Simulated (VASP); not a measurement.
# Plane-wave cutoff (eV) for one kind of calculation, bulk modulus against equilibrium volume

VASP 6.6.1, equation of state with PBE. Wanted: equilibrium volume within 1 %; bulk modulus within 5 %.

For each material the setting was tightened step by step while the others stayed fixed. A value counts as enough if it and every tighter one keep the quantity within half of the tolerance of the tightest run.

In 4 of the 6 materials the bulk modulus asks for a tighter value than the equilibrium volume, and in 2 both need the same.

| Material | Equilibrium volume: plane-wave cutoff (eV) | Bulk modulus: plane-wave cutoff (eV) |
|---|---|---|
| CdS (P6_3mc) | ≤ 220 | 280 |
| SiO₂ (R32) | 400 | 400 |
| AlCo (Pm-3m) | ≤ 220 | 270 |
| PbTe (Fm-3m) | 240 | 240 |
| K₂S (Fm-3m) | ≤ 210 | 260 |
| Y (P6_3/mmc) | ≤ 160 | 200 |

A ≤ means that even the loosest run tried was enough; a > means that the value before the tightest run was still off, so the need isn't settled.

Run times: 6 timed runs behind this (PBE relaxation; inputs of 2 to 9 atoms) took 14 to 46 min of wall time each (median 18 min), on 1 to 8 MPI ranks of various AMD EPYC and Intel Xeon processors. The hosts were shared with other jobs, which can slow a run.
